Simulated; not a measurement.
## TiAu under changes of volume

One of the cells (17.228 Å³/atom); the others are scaled copies at fixed shape and fractional positions:

```
CELL_PARAMETERS angstrom
3.25400 0.00000 0.00000
0.00000 3.25400 0.00000
0.00000 0.00000 3.25400
ATOMIC_POSITIONS crystal
Au 0.00000 0.00000 0.00000
Ti 0.50000 0.50000 0.50000
```

Measurements of this composition are mostly on another form, of space group No. 51.

```yaml
Program: an electronic-structure code
Functional: LDA
Potentials_or_basis: all-electron LAPW, scalar-relativistic
Cutoff: 244 eV (chosen from the basis error)
Basis_error_allowed: 0.001 eV/atom
k_mesh: 8 × 8 × 8
Occupations: fermi-dirac, width 0.05 eV
Spin: no spin polarisation
```

```tsv
volume (Å³/atom)	energy over the lowest point (meV/atom)	pressure (GPa)
16.194	0.00	0.1
16.538	3.90	-3.4
16.883	?	?
17.228	31.83	-9.2
17.572	54.34	-11.6
17.917	81.67	-13.7
18.261	113.25	-15.5
```

Q: What does the run at 16.883 Å³/atom give?

A: Energy over the lowest point 14.77 meV/atom; pressure -6.5 GPa.

Worked out: A Birch-Murnaghan fit of order 3 (a polynomial in V^(-2/3)) to the other rows has its minimum at 16.19 Å³/atom, just outside them, with B0 = V·E''(V) = 172 GPa and B' = 4.7. It gives 14.78 meV/atom at 16.883 Å³/atom, against the run's 14.77, and -dE/dV = -6.5 GPa, against -6.5.

Energies are extrapolated to zero smearing.

Time and hardware: 7 timed runs behind this (LDA single point; inputs of 2 atoms) needed 14 to 15 s of wall time each (median 14 s), on one thread of Arm Neoverse V1. Launch command: `dft run input.yaml --threads 1 --pin off --max-ram 3072MiB --backend cpu --events-out ev --progress --plain --runs-dir out`. The hosts were shared, so the times are rough. The program was a development build.
